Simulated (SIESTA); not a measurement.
ErCu2Si2:

```
Er Cu Si
1.0
    -1.95946    1.95946    4.96792
     1.95946   -1.95946    4.96792
     1.95946    1.95946   -4.96792
Er Cu Si
1 2 2
Direct
  0.00000 0.00000 0.00000
  0.25000 0.75000 0.50000
  0.75000 0.25000 0.50000
  0.38287 0.38287 0.00000
  0.61713 0.61713 0.00000
```

The cell comes from a database or a generator and needn't be the stable form of this composition.

```yaml
Program: SIESTA 5.4.2
Task: single point
Functional: PBEsol
Potentials_or_basis: PseudoDojo 0.4 standard with PseudoDojo 3+ lanthanides (4f in the core) (PBE and PBEsol files)
Basis: DZP (energy shift 0.003 Ry; two zetas on semicore shells)
Grid_cutoff: 800 Ry
Energy_shift: 0.003 Ry
k_mesh: 10 × 10 × 10
Occupations: fermi-dirac, width 0.05 eV
Spin: collinear spin, ferromagnetic start
Starting_moments: "[3.0, 0.6, 0.6, 0.0, 0.0] μB"
```

On this cell: pressure -1.9 GPa; largest force 0.022 eV/Å; net moment 0.00 μB per cell; band gap on the k mesh none (metal or under the smearing width).

The same run follows on a disturbed copy (atoms moved at random, drawn with an rms of 0.05 Å):

```xyz
5
Lattice="-1.9595 1.9595 4.9679 1.9595 -1.9595 4.9679 1.9595 1.9595 -4.9679" Properties=species:S:1:pos:R:3 pbc="T T T"
Er   -0.0420    0.0279   -0.0469
Cu    1.9590    0.0150    2.5082
Cu   -0.0174    1.9611    2.4978
Si    0.0251    0.0321    3.8123
Si   -0.0111   -0.0004    6.1355
```

Question: What does the disturbed cell give?

Answer: The energy (extrapolated to zero smearing) moves by +5.3 meV/atom; pressure -1.8 GPa; largest force 0.449 eV/Å; net moment 0.00 μB per cell; band gap on the k mesh none (metal or under the smearing width).

Forces on the atoms (eV/Å):
```
Er   0.320 -0.081  0.304
Cu   0.127 -0.098 -0.218
Cu   0.017  0.213 -0.154
Si  -0.374 -0.215  0.006
Si  -0.092  0.181  0.062
```

Stress tensor (GPa, compression positive):
```
-1.71 -0.02 -0.05
-0.02 -1.93 -0.52
-0.05 -0.52 -1.62
```

Caveats: the magnetic or orbital state may not be the lowest; the potentials were made for another functional, which shifts forces and pressure; short orbitals over semicore shells can move pressures by several GPa; spin-orbit coupling is left out, which moves the levels of the heavy elements; the 4f electrons are frozen in the core as for a trivalent ion, so they carry no moment and show no levels; the basis of atomic orbitals isn't converged, which shifts pressures, moduli and gaps.

Cost: of two timed runs behind this (PBEsol single point; inputs of 5 atoms), the shorter took 8.7 min of wall time and the longer 9.7 min, on one thread of Arm Neoverse V2. Launch command: `siesta ErCu2Si2.fdf > ErCu2Si2.out 2>&1`. The hosts were shared with other jobs.
